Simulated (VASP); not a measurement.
The system is ScF3.

```
CELL_PARAMETERS angstrom
4.01245 0.00000 0.00000
0.00000 4.01245 0.00000
0.00000 0.00000 4.01245
ATOMIC_POSITIONS crystal
Sc 0.00000 0.00000 0.00000
F 0.00000 0.00000 0.50000
F 0.00000 0.50000 0.00000
F 0.50000 0.00000 0.00000
```

- Program: VASP 6.6.1
- Task: relaxation of cell and atoms
- Functional: revPBE
- Potentials or basis: VASP PAW PBE potentials, release 64 (Sc_sv, F)
- Cutoff: 600 eV
- k mesh: 7 × 7 × 7
- Occupations: fermi-dirac, width 0.05 eV
- Spin: no spin polarisation

At the start: pressure 6.3 GPa; volume 16.15 Å³/atom.

Problem. How do energy, volume and symmetry change on relaxing?

Solution. Over 3 steps the energy falls by 21.0 meV/atom and the volume is 17.27 Å³/atom (+6.9 %); space group Pm-3m (No. 221, to 0.05 Å).

The path:
```csv
step,energy change (eV),largest force (eV/Å),pressure (GPa),volume (Å³)
1,0.0000,0.0000,6.34,64.60
2,-0.0735,0.0000,-1.92,70.76
3,-0.0838,0.0000,0.00,69.06
```

Final structure:
```cif
data_structure
_symmetry_space_group_name_H-M 'P 1'
_symmetry_Int_Tables_number 1
_cell_length_a 4.1028
_cell_length_b 4.1028
_cell_length_c 4.1028
_cell_angle_alpha 90.000
_cell_angle_beta 90.000
_cell_angle_gamma 90.000
_cell_volume 69.06
loop_
_atom_site_label
_atom_site_type_symbol
_atom_site_fract_x
_atom_site_fract_y
_atom_site_fract_z
_atom_site_occupancy
Sc1 Sc 0.00000 0.00000 0.00000 1
F1 F 0.00000 0.00000 0.50000 1
F2 F 0.00000 0.50000 0.00000 1
F3 F 0.50000 0.00000 0.00000 1
```

Caveat: the PAW data sets were made with another functional, which shifts forces and pressure a little.

The revPBE cell relaxation behind this (4 atoms in its input) took 25 s of wall time on one MPI rank of Intel Xeon 6975P-C (Granite Rapids). Command: `mpirun -np 1 vasp_std > vasp.out`. The host was shared with other jobs.
